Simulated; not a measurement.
The system is SiB6.

```
Si B
1.0
     4.13000    0.00000    0.00000
     0.00000    4.13000    0.00000
     0.00000    0.00000    4.13000
Si B
1 6
Direct
  0.00000 0.00000 0.00000
  0.50000 0.50000 0.79000
  0.50000 0.50000 0.21000
  0.50000 0.79000 0.50000
  0.79000 0.50000 0.50000
  0.50000 0.21000 0.50000
  0.21000 0.50000 0.50000
```

Base run:

| Property | Result |
| --- | --- |
| Program | unnamed code |
| Functional | PBEsol |
| Potentials or basis | built-in PAW |
| Cutoff | 420 eV (not typed: the program's choice for these potentials) |
| k mesh | 7 × 7 × 7 |
| Occupations | gaussian, width 0.05 eV |
| Spin | no spin polarisation |

Its results: band gap on the k mesh 0.48 eV, indirect (least direct gap 1.43 eV); pressure 1.7 GPa; largest force 2.624 eV/Å.

Q: The run is repeated on the same cell with these changes: functional from PBEsol to PBE; occupations from gaussian, width 0.05 eV to gaussian, width 0.02 eV. What comes out?

A: Band gap on the k mesh 0.50 eV, indirect (least direct gap 1.51 eV); pressure 4.0 GPa; largest force 2.665 eV/Å.

Caveats: odd divisions of the mesh miss points on the zone boundary, where band edges often lie, so the gap on the mesh can be too wide; forces of over 1 eV/Å show positions far from the minimum, so gaps and moduli don't describe the material at rest; the PAW data sets come from PBE, with cores solved anew for the run's functional, which leaves a small shift of forces and pressure (some runs).

A k mesh can miss the band edges.

Wall times with 7 atoms in the input: PBE single point, 0.47 s; PBEsol single point, 0.48 s. They ran on 4 threads of Arm Neoverse V2. Launch command: `dft run input.yaml --threads 4 --pin off --max-ram 11264MiB --backend cpu --events-out ev --progress --plain --runs-dir out`. This isn't a like-for-like benchmark. The hosts were shared, and the program was a development build.
